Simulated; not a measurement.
Computed properties of NaInSe2

```yaml
crystal:
  lattice:
    - [1.98600, 1.14662, 6.96333]
    - [-1.98600, 1.14662, 6.96333]
    - [0.00000, -2.29324, 6.96333]
  atoms:
    - { symbol: Na, position: [0.50000, 0.50000, 0.50000] }
    - { symbol: In, position: [0.00000, 0.00000, 0.00000] }
    - { symbol: Se, position: [0.26000, 0.26000, 0.26000] }
    - { symbol: Se, position: [0.74000, 0.74000, 0.74000] }
```

Atom numbers follow the list: Na1, In2, Se3, Se4.

The cell is COD entry 1537426, as deposited and not checked against the literature; nothing was relaxed.

Spin–orbit coupling is left out, though it moves levels of the heavy atoms by tenths of an eV or more.

All numbers are computed: DFT, PBE, all-electron LAPW, scalar-relativistic; DFT, PBE, PAW with the program's default frozen-core files, scalar-relativistic.

For LAPW: a Γ-centred 9×9×9 k mesh, Fermi–Dirac smearing of 0.01 eV, basis error target 0.5 meV/atom, no spin polarisation. PAW takes a cutoff of 420 eV at this cell. The runs share mesh, smearing and spin set-up. Values come from LAPW unless marked.

- Pressure at this cell: 2.60 GPa
- Stress xx, yy, zz (compression positive): 2.67, 2.67, 2.47 GPa
- Band gap: 1.11 eV
- Smallest direct gap on the path: 1.34 eV
- Largest force: 0.275 eV/Å on Se4
- Volume per atom: 23.79 Å³

Problem. Give the computed value. Löwdin charges (with 0.08 e of the cell spilling out of the atomic basis, so their sizes and signs hang on that basis).

Solution. Na1 0.66, In2 0.34, Se3 -0.46 e.

Problem. Bader charges (from the PAW run): what does the calculation give?

Solution. Na1 +0.83, In2 +1.15, Se3 -0.99 e.

Run times: of two timed runs behind this (inputs of 4 atoms), the shorter took 35 s of wall time and the longer 85 s, on one thread (processor not recorded). The program was a development build.
